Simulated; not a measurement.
The system is BaPbO3.

```
CELL_PARAMETERS angstrom
4.36222 0.00000 0.00000
0.00000 4.36222 0.00000
0.00000 0.00000 4.36222
ATOMIC_POSITIONS crystal
Pb 0.00000 0.00000 0.00000
Ba 0.50000 0.50000 0.50000
O 0.50000 0.00000 0.00000
O 0.00000 0.00000 0.50000
O 0.00000 0.50000 0.00000
```

The cell comes from a database or a generator and needn't be the stable form of this composition.

* Program: an electronic-structure code
* Task: relaxation of cell and atoms
* Functional: LDA
* Potentials or basis: built-in PAW
* Cutoff: 420 eV (not typed: the program's choice for these potentials)
* k mesh: 6 × 6 × 6
* Occupations: fermi-dirac, width 0.05 eV
* Spin: no spin polarisation

At the start: volume 16.60 Å³/atom.

Task: Where does the relaxation end?

Result: It ends after 7 steps and the volume is 15.21 Å³/atom (-8.4 %); space group Pm-3m (No. 221, to 0.05 Å).

The path:
```csv
step,energy change (eV),largest force (eV/Å),volume (Å³)
1,0.0000,0.0000,83.01
2,-0.2098,0.0000,73.93
3,-0.2281,0.0000,76.73
4,-0.2310,0.0000,76.31
5,-0.2128,0.0000,76.31
6,-0.2143,0.0000,76.03
7,-0.2133,0.0000,76.03
```

Final structure:
```yaml
crystal:
  lattice:
    - [4.23644, 0.00000, 0.00000]
    - [0.00000, 4.23644, 0.00000]
    - [0.00000, 0.00000, 4.23644]
  atoms:
    - { symbol: Pb, position: [0.00000, 0.00000, 0.00000] }
    - { symbol: Ba, position: [0.50000, 0.50000, 0.50000] }
    - { symbol: O, position: [0.50000, 0.00000, 0.00000] }
    - { symbol: O, position: [0.00000, 0.00000, 0.50000] }
    - { symbol: O, position: [0.00000, 0.50000, 0.00000] }
```

Caveat: the plane-wave basis is chosen anew once the cell has moved, so the energies of steps on either side of that aren't comparable; the pressure holds a Pulay correction of +0.7 GPa for the finite cutoff; the PAW data sets come from PBE, with cores solved anew for the run's functional, which leaves a small shift of forces and pressure.

Timing: the LDA cell relaxation behind this (5 atoms in its input) took 23 s on 2 threads of Intel Xeon at 2.5 GHz (Skylake/Cascade Lake), with a peak memory of 0.42 GiB. The command was `dft run input.yaml --threads 2 --pin off --max-ram 5632MiB --backend cpu --events-out ev --progress --plain --runs-dir out`. The host was shared, and the program was a development build.
